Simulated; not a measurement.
## Property card for ZrCu

Theory: DFT PBE, scalar-relativistic, plane waves, PAW.

Cutoff 420 eV; k points 14×10×8 on the computed 4-atom cell (Γ-centred); Gaussian smearing, width 0.10 eV; no spin polarisation.

The structure is relaxed at this level of theory with its symmetry kept. Whether it is the stable form of this composition wasn't checked.

```
Zr Cu
1.0
     3.24388    0.00000   -0.02931
     0.00000    4.13755    0.00000
    -1.55905    0.00000    5.27006
Zr Cu
2 2
Direct
  0.34819 0.75000 0.19559
  0.65181 0.25000 0.80441
  0.07020 0.75000 0.64064
  0.92980 0.25000 0.35936
```

| Item | Value |
| --- | --- |
| Space group | P2_1/m (No. 11) |
| Volume per atom | 17.64 Å³ |
| Formation energy from the elements' standard states (uncorrected) | -0.144 eV/atom |
| Kohn–Sham band gap | none (metal) |
| Density of states at the Fermi level | 3.76 states/eV per cell |
| Löwdin character within 0.5 eV of the Fermi level | Zr 4d 74 %, Cu 3d 8 %, unprojected 11 % |
| Bader charges (e) | Zr (2 in the cell) 1.07, Cu (2 in the cell) -1.07 |

Cost: 3 timed runs behind this took 5.4 to 87 s of wall time each, on one thread (processor not recorded). For example: PBE single point, 87 s. The program was a development build.
